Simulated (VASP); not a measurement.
PtS:

```xyz
4
Lattice="3.4945 0.0000 0.0000 0.0000 3.4945 0.0000 0.0000 0.0000 6.1163" Properties=species:S:1:pos:R:3 pbc="T T T"
Pt    1.7472    0.0000    3.0581
Pt    0.0000    1.7472    0.0000
S     0.0000    0.0000    4.5872
S     0.0000    0.0000    1.5291
```

The cell comes from a database or a generator and needn't be the stable form of this composition.

```yaml
Program: VASP 6.6.1
Task: relaxation of cell and atoms
Functional: PBE
Potentials_or_basis: VASP PAW PBE potentials, release 64 (Pt, S)
Cutoff: 600 eV
k_mesh: 10 × 10 × 6
Occupations: gaussian, width 0.02 eV
Spin: no spin polarisation
```

At the start: pressure 2.3 GPa; volume 18.67 Å³/atom.

Question: How do energy, volume and symmetry change on relaxing?

Answer: Over 5 steps the energy falls by 2.6 meV/atom and the volume is 19.02 Å³/atom (+1.9 %); space group P4_2/mmc (No. 131, to 0.05 Å).

The path:
```csv
step,energy change (eV),largest force (eV/Å),pressure (GPa),volume (Å³)
1,0.0000,0.0000,2.31,74.69
2,0.0076,0.0000,-3.00,77.64
3,-0.0086,0.0000,-0.03,75.91
4,-0.0101,0.0000,-0.01,76.01
5,-0.0104,0.0000,0.00,76.09
```

Final structure:
```
CELL_PARAMETERS angstrom
3.52918 0.00000 0.00000
0.00000 3.52918 0.00000
0.00000 0.00000 6.10902
ATOMIC_POSITIONS crystal
Pt 0.50000 0.00000 0.50000
Pt 0.00000 0.50000 0.00000
S 0.00000 0.00000 0.75000
S 0.00000 0.00000 0.25000
```

Cost: the PBE cell relaxation behind this (4 atoms in its input) took 3.4 min on one MPI rank of Intel Xeon Platinum 8559C (Emerald Rapids). The command was `mpirun -np 1 vasp_std > vasp.out`. The host was shared, so the time is rough.
